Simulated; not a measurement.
## YPd3: zone-centre modes under pressure

YPd3, Pm-3m, a = 4.057 Å. The structure is a COD entry; whether it is the stable form wasn't checked. The program: PBEsol, PAW, 420 eV, Γ-centred 10×10×10 mesh on 4 atoms, Fermi-Dirac smearing 0.15 eV; no spin polarisation. Cell and atoms are relaxed at each pressure with the symmetry kept; optical modes at Γ by linear response, in cm⁻¹, matched by rank (the highest 3 distinct ones).

```tsv
P (GPa)	V (Å³/atom)	ω1	ω2	ω3
0	16.698	128.5	138.8	191.6
2	16.478	?	?	?
6	16.085	140.6	149.7	208.9
```

Q: Get each mode's Grüneisen parameter γ = −d ln ω/d ln V from the other rows and predict the missing frequencies.

A: ln(V/V0) = 0.0000, -0.0133, -0.0374; a line through ln(ω/ω0) of the 2 known rows gives ω1: γ = 2.406, predicted 132.7, computed 132.7; ω2: γ = 2.021, predicted 142.6, computed 142.6; ω3: γ = 2.311, predicted 197.6, computed 197.7. The worst miss is 0.1 %, or 2 % of the shift under pressure, so a constant γ serves at that level. In a metal these frequencies hang on the mesh and smearing.

Time and hardware: 3 timed runs behind this (PBEsol phonon) took 4.1 to 4.3 min of wall time each, on one thread of Arm Neoverse V1. The hosts were shared, so the times are rough. The program was a development build.
